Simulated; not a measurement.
**Bands of CaGe2**

```
CELL_PARAMETERS angstrom
1.98769 1.14759 5.24761
-1.98769 1.14759 5.24761
0.00000 -2.29518 5.24761
ATOMIC_POSITIONS crystal
Ca 0.00000 0.00000 0.00000
Ge 0.79852 0.79852 0.79852
Ge 0.20148 0.20148 0.20148
```

Atom numbers follow the list: Ca1, Ge2, Ge3.

Structure from Materials Project entry mp-567456 (possibly hypothetical), not relaxed further.

The calculation used DFT, PBEsol, all-electron LAPW, scalar-relativistic.

Settings: a Γ-centred 12×12×12 k mesh, Fermi–Dirac smearing of 0.03 eV, basis error target 1 meV/atom, no spin polarisation.

Points in fractions of the reciprocal vectors of this cell: Γ (0, 0, 0), T (0.5, 0.5, 0.5), H2 (0.801, 0.199, 0.5), H0 (0.5, -0.199, 0.199), L (0.5, 0, 0), S0 (0.349, -0.349, 0), S2 (0.651, 0, 0.349), F (0.5, 0, 0.5). The path joins them by straight lines in the order Γ–T–H2–H0–L–Γ–S0–S2–F; legs that retrace an earlier one aren't tabulated. Energies are in eV from the Fermi level.

Task: Metal or insulator at this level of theory?

Result: No gap opens: metallic or semimetallic.

Task: Tabulate bands 27 to 34, counted from the lowest band of the run, along the path.

Result: 
| k (1/Å) | point | band 27 | band 28 | band 29 | band 30 | band 31 | band 32 | band 33 | band 34 |
| --- | --- | --- | --- | --- | --- | --- | --- | --- | --- |
| 0.00 | Γ | -11.71 | -5.05 | -2.50 | -0.84 | -0.84 | 1.03 | 2.82 | 2.82 |
| 0.15 |  | -11.67 | -5.34 | -2.06 | -0.78 | -0.78 | 0.86 | 2.45 | 2.45 |
| 0.30 |  | -11.57 | -5.87 | -1.09 | -0.63 | -0.63 | 0.53 | 2.01 | 2.01 |
| 0.45 |  | -11.47 | -6.30 | -0.44 | -0.44 | 0.11 | 0.28 | 1.65 | 1.65 |
| 0.60 | T | -11.42 | -6.46 | -0.35 | -0.35 | 0.17 | 1.37 | 1.50 | 1.50 |
| 0.84 |  | -11.24 | -6.32 | -2.27 | -0.92 | 0.43 | 1.25 | 1.69 | 1.99 |
| 1.08 |  | -10.71 | -6.22 | -3.82 | -2.18 | -0.52 | 1.75 | 1.94 | 2.30 |
| 1.31 |  | -9.87 | -7.03 | -3.77 | -3.39 | -1.29 | 1.28 | 2.53 | 2.60 |
| 1.55 | H2 | -8.87 | -8.17 | -4.15 | -2.84 | -1.85 | 0.57 | 2.65 | 3.19 |
| 1.66 |  | -8.73 | -8.32 | -4.20 | -2.67 | -1.95 | 0.51 | 2.54 | 3.23 |
| 1.77 |  | -8.65 | -8.40 | -4.21 | -2.58 | -2.02 | 0.50 | 2.44 | 3.28 |
| 1.88 |  | -8.73 | -8.32 | -4.20 | -2.67 | -1.95 | 0.51 | 2.54 | 3.23 |
| 1.99 | H0 | -8.87 | -8.17 | -4.15 | -2.84 | -1.85 | 0.57 | 2.65 | 3.19 |
| 2.14 |  | -8.78 | -8.31 | -4.20 | -2.26 | -2.11 | 0.26 | 2.72 | 2.76 |
| 2.30 |  | -9.23 | -7.96 | -3.78 | -2.28 | -1.93 | 0.08 | 2.31 | 2.74 |
| 2.46 |  | -9.50 | -7.82 | -3.05 | -2.35 | -1.83 | -0.04 | 1.21 | 3.24 |
| 2.61 | L | -9.59 | -7.79 | -2.66 | -2.28 | -1.82 | -0.09 | 0.56 | 3.82 |
| 2.85 |  | -10.19 | -7.01 | -2.96 | -2.12 | -1.48 | -0.03 | 0.89 | 3.33 |
| 3.08 |  | -10.99 | -5.84 | -2.90 | -1.71 | -1.68 | 0.82 | 1.55 | 2.77 |
| 3.32 |  | -11.53 | -5.20 | -2.28 | -1.86 | -1.12 | 1.65 | 2.25 | 2.57 |
| 3.55 | Γ | -11.71 | -5.05 | -2.50 | -0.84 | -0.84 | 1.03 | 2.82 | 2.82 |
| 3.82 |  | -11.45 | -5.25 | -2.23 | -2.08 | -1.33 | 1.97 | 2.11 | 2.23 |
| 4.10 |  | -10.68 | -6.22 | -2.72 | -2.62 | -1.63 | 1.06 | 1.48 | 2.64 |
| 4.38 |  | -9.54 | -7.57 | -3.82 | -2.38 | -1.74 | 0.36 | 1.53 | 3.18 |
| 4.65 | S0 | -8.65 | -8.40 | -4.21 | -2.58 | -2.02 | 0.50 | 2.44 | 3.28 |
| 4.76 |  | -8.60 | -8.46 | -4.23 | -2.54 | -2.00 | 0.44 | 2.53 | 3.16 |
| 4.86 |  | -8.58 | -8.48 | -4.23 | -2.54 | -1.99 | 0.40 | 2.70 | 2.96 |
| 4.96 |  | -8.60 | -8.46 | -4.23 | -2.54 | -2.00 | 0.44 | 2.53 | 3.16 |
| 5.06 | S2 | -8.65 | -8.40 | -4.21 | -2.58 | -2.02 | 0.50 | 2.44 | 3.28 |
| 5.18 |  | -8.98 | -8.09 | -4.00 | -2.84 | -1.99 | 0.89 | 2.13 | 3.28 |
| 5.30 |  | -9.22 | -7.93 | -3.73 | -2.82 | -2.01 | 1.39 | 1.43 | 3.22 |
| 5.42 |  | -9.36 | -7.86 | -3.68 | -2.37 | -2.03 | 0.64 | 1.88 | 3.01 |
| 5.54 | F | -9.41 | -7.84 | -3.69 | -2.04 | -2.04 | 0.22 | 2.12 | 2.91 |

Timing: the run behind this (3 atoms in its input) took 2.2 min (wall time) on one thread (processor not recorded). The program was a development build.
